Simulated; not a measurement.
The system is LaTe2.

```
La Te
1.0
     4.55600    0.00000    0.00000
     0.00000    4.55600    0.00000
     0.00000    0.00000    9.17600
La Te
2 4
Direct
  0.00000 0.50000 0.72500
  0.50000 0.00000 0.27500
  0.00000 0.50000 0.36200
  0.50000 0.00000 0.63800
  0.50000 0.50000 0.00000
  0.00000 0.00000 0.00000
```

* Program: an electronic-structure code
* Task: relaxation of cell and atoms
* Functional: PBEsol
* Dispersion: D4
* Potentials or basis: built-in PAW
* Cutoff: 420 eV (not typed: the program's choice for these potentials)
* k mesh: 6 × 6 × 3
* Occupations: fermi-dirac, width 0.05 eV
* Spin: no spin polarisation

At the start: volume 31.74 Å³/atom.

Task: How do energy, volume and symmetry change on relaxing?

Result: It ends after 5 steps and the volume is 29.96 Å³/atom (-5.6 %); space group P4/nmm (No. 129, to 0.05 Å).

Step by step:
```
step  energy change (eV)  largest force (eV/Å)  volume (Å³)
   1              0.0000                0.1118       190.47
   2             -0.0680                0.1425       173.47
   3             -0.1188                0.0019       180.42
   4             -0.1194                0.0035       179.78
   5             -0.1181                0.0035       179.78
```

Final structure:
```
CELL_PARAMETERS angstrom
4.46398 0.00000 0.00000
0.00000 4.46398 0.00000
0.00000 0.00000 9.02203
ATOMIC_POSITIONS crystal
La 0.00000 0.50000 0.72617
La 0.50000 0.00000 0.27383
Te 0.00000 0.50000 0.36460
Te 0.50000 0.00000 0.63540
Te 0.50000 0.50000 0.00000
Te 0.00000 0.00000 0.00000
```

Caveat: the plane-wave basis is chosen anew once the cell has moved, so the energies of steps on either side of that aren't comparable; the PAW data sets come from PBE, with cores solved anew for the run's functional, which leaves a small shift of forces and pressure.

Run time: the PBEsol+D4 cell relaxation behind this (6 atoms in its input) took 18 s of wall time on 2 threads of Intel Xeon Platinum 8488C (Sapphire Rapids), with a peak memory of 0.63 GiB. Launch command: `dft run input.yaml --threads 2 --pin off --max-ram 5632MiB --backend cpu --events-out ev --progress --plain --runs-dir out`. The host was shared, so the time is rough. The program was a development build.
